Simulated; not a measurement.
**4 guesses for Ca3SnO and where they end**

The calculation used DFT PBE, scalar-relativistic, plane waves, PAW. Settings: cutoff 420 eV, Γ-centred meshes spaced at most about 0.3 Å⁻¹, and about 0.25 Å⁻¹ or finer for metals (2π included), Gaussian smearing. No spin polarisation in the final relaxations.

Each guess was relaxed in cell and atoms at zero pressure, within the symmetry of its start. All energies are static (0 K, no zero-point motion). Coordination counts Ca or Sn atoms around O (for each partner element, those within 1.25 times its shortest distance or 1.15 times the sum of covalent radii, where it is the nearest in units of that sum or under 1.3).

```tsv
guess	made from	start group	V start (Å³/atom)	end group	V end (Å³/atom)	coordination at the end	gap on mesh (eV)	E over the lowest end (meV/atom)
1	a cell as deposited in COD	Pm-3m	22.6	Pm-3m (antiperovskite)	22.7	O 6	0	0
2	random cell	P-4m2	25.5	?	?	?	?	?
3	random cell	Amm2	21.9	Amm2	27.7	O 5	0	415
4	random cell	Cmmm	21.4	Cmmm	33.2	O 2	0	1037
```

Guess 2 as it starts:

```cif
data_structure
_symmetry_space_group_name_H-M 'P-4m2'
_symmetry_Int_Tables_number 115
_cell_length_a 4.8228
_cell_length_b 4.8228
_cell_length_c 5.4827
_cell_angle_alpha 90.000
_cell_angle_beta 90.000
_cell_angle_gamma 90.000
_cell_volume 127.53
loop_
_atom_site_label
_atom_site_type_symbol
_atom_site_symmetry_multiplicity
_atom_site_Wyckoff_symbol
_atom_site_fract_x
_atom_site_fract_y
_atom_site_fract_z
_atom_site_occupancy
Ca1 Ca 2 g 0.00000 0.50000 0.17097 1
Ca2 Ca 1 c 0.50000 0.50000 0.50000 1
Sn1 Sn 1 a 0.00000 0.00000 0.00000 1
O1 O 1 b 0.50000 0.50000 0.00000 1
```

**Question.** Predict the end of this guess and its energy over the lowest end.

**Answer.** It ends in space group P4/mmm (No. 123), with a = 6.011 Å, c = 4.354 Å, 31.5 Å³/atom and no gap. It lies 0.73 eV/atom over the lowest end, above guess 3 and below guess 4. Counting Ca or Sn atoms around O, this end has O 2 and the lowest (guess 1) has O 6.

```
Ca Sn O
1.0
     6.01119    0.00000    0.00000
     0.00000    6.01119    0.00000
     0.00000    0.00000    4.35409
Ca Sn O
3 1 1
Direct
  0.00000 0.50000 0.00000
  0.50000 0.00000 0.00000
  0.50000 0.50000 0.50000
  0.00000 0.00000 0.00000
  0.50000 0.50000 0.00000
```

Formation energies are uncorrected and refer to the elements' standard structures at the same level (O₂ as a molecule). The references include grey tin.

**Question.** Is the lowest end bound against the elements?

**Answer.** Yes: its formation energy is −1.62 eV/atom. A negative formation energy is needed for stability but isn't enough: competing phases decide.

The zero gap of Pm-3m may come from the functional, which often closes small gaps, or the cell may be a true semimetal. Cells relaxed within their symmetry can be saddle points. Some candidate types were left out of the draw beforehand, so a known form may be missing.

Cost: 4 of the runs behind this (PBE cell relaxation; inputs of 5 atoms) took 14 to 88 s of wall time each, on one thread of Intel Xeon 6975P-C (Granite Rapids). Launch command: `dft run input.yaml --threads 1 --pin off --max-ram 2560MiB --backend cpu --events-out ev --progress --plain --runs-dir out`. The hosts were shared, so the times are rough. The program was a development build.
